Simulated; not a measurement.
Crystal: Cr3GaN.

```
Ga Cr N
1.0
     3.82920    0.00000    0.00000
     0.00000    3.82920    0.00000
     0.00000    0.00000    3.82920
Ga Cr N
1 3 1
Direct
  0.00000 0.00000 0.00000
  0.50000 0.50000 0.00000
  0.00000 0.50000 0.50000
  0.50000 0.00000 0.50000
  0.50000 0.50000 0.50000
```

The cell comes from a database or a generator and needn't be the stable form of this composition.

Base run:

```yaml
Program: an electronic-structure code
Functional: PBEsol
Potentials_or_basis: built-in PAW
Cutoff: "420 eV (not typed: the program's choice for these potentials)"
k_mesh: 6 × 6 × 6
Occupations: fermi-dirac, width 0.05 eV
Spin: collinear spin, ferromagnetic start
Starting_moments: "[0.0, 2.2666666667, 2.2666666667, 2.2666666667, 0.0] μB"
Fixed_moment: 6.8 μB
```

Its results: pressure 7.5 GPa; site moments Ga -0.06; Cr +1.77; N -0.08 μB.

Question: After a change of settings the same cell gave: pressure 43.1 GPa; site moments Ga +0.04; Cr +2.70; N +0.01 μB. Which change was it?
A. fixed moment from 6.8 μB to 2.2 μB; moments at the start from [0.0, 2.27, 2.27, 2.27, 0.0] to [0.0, 0.73, 0.73, 0.73, 0.0]
B. fixed moment from 6.8 μB to 4.5 μB; moments at the start from [0.0, 2.27, 2.27, 2.27, 0.0] to [0.0, 1.5, 1.5, 1.5, 0.0]
C. fixed moment from 6.8 μB to 18 μB; moments at the start from [0.0, 2.27, 2.27, 2.27, 0.0] to [0.0, 6.0, 6.0, 6.0, 0.0]
D. fixed moment from 6.8 μB to 11.2 μB; moments at the start from [0.0, 2.27, 2.27, 2.27, 0.0] to [0.0, 3.73, 3.73, 3.73, 0.0]

Answer: D.

Caveats: the total moment is fixed, so each spin has its own Fermi level; only a ferromagnetic start was run, and an antiferromagnetic order may lie lower in energy; the PAW data sets come from PBE, with cores solved anew for the run's functional, which leaves a small shift of forces and pressure; the thresholds are loose for stress; the pressure on the cell as given is tens of GPa (some runs).

Timing: 7 timed runs behind this (PBEsol single point; inputs of 5 atoms) took 3.2 to 4.3 s of wall time each (median 3.4 s), on 2 threads of Arm Neoverse V2. Launch command: `dft run input.yaml --threads 2 --pin off --max-ram 5632MiB --backend cpu --events-out ev --progress --plain --runs-dir out`. The hosts were shared, so the times are rough. The program was a development build.
